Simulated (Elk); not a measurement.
**Na: levels along high-symmetry lines**

```
Na
1.0
    -1.83592    1.83592    2.74833
     1.83592   -1.83592    2.74833
     1.83592    1.83592   -2.74833
Na
1
Cartesian
  0.0000 0.0000 0.0000
```

The cell is the one relaxed in the Materials Project (mp-974920), not relaxed further here; entries there can be hypothetical.

These are results of DFT, PBE, all-electron APW+lo, Dirac cores, scalar-relativistic bands (Elk 11.2.3 with local patches), not measurements.

The runs use a Γ-centred 13×13×13 k mesh, Fermi–Dirac smearing of 0.0544 eV, R·Kmax = 8 on the mean sphere radius, lmax = 10, no spin polarisation; local orbitals for empty d or f shells were added to the species files; no run of a second program bears this one out, and levels, gaps and moments can depend on Elk's basis and start.

Points in fractions of the reciprocal vectors of this cell: Γ (0, 0, 0), X (0, 0, 0.5), P (0.25, 0.25, 0.25), N (0, 0.5, 0), M (0.5, 0.5, -0.5), S (0.362, 0.638, -0.362), S0 (-0.362, 0.362, 0.362). The path joins them by straight lines in the order Γ–X–P–N–Γ–M–S–S0–Γ; legs that retrace an earlier one aren't tabulated. Energies are in eV from the Fermi level.

Task: Is there a gap?

Result: none: with an odd electron count and no spin polarisation the bands can't all be full, a metal in this set-up (spin order or a larger cell could open a gap).

Task: List the levels between -14 and 8 eV at the symmetry points.

Result: 
Γ: -3.29
X: 1.96, 2.50, 6.12, 6.92, 6.97
P: 3.08 (×2), 3.18, 4.71
N: 0.55, 0.96
M: 1.39, 1.94, 6.61, 7.55 (×2)
S: 2.17, 2.23, 3.14
S0: 2.17, 2.23, 3.14

Time and hardware: the Elk run behind this took 36 s (wall time) on one thread of Intel Xeon 6975P-C (Granite Rapids). The command was `OMP_NUM_THREADS=1 elk`. The host was shared with other jobs, which can slow a run.
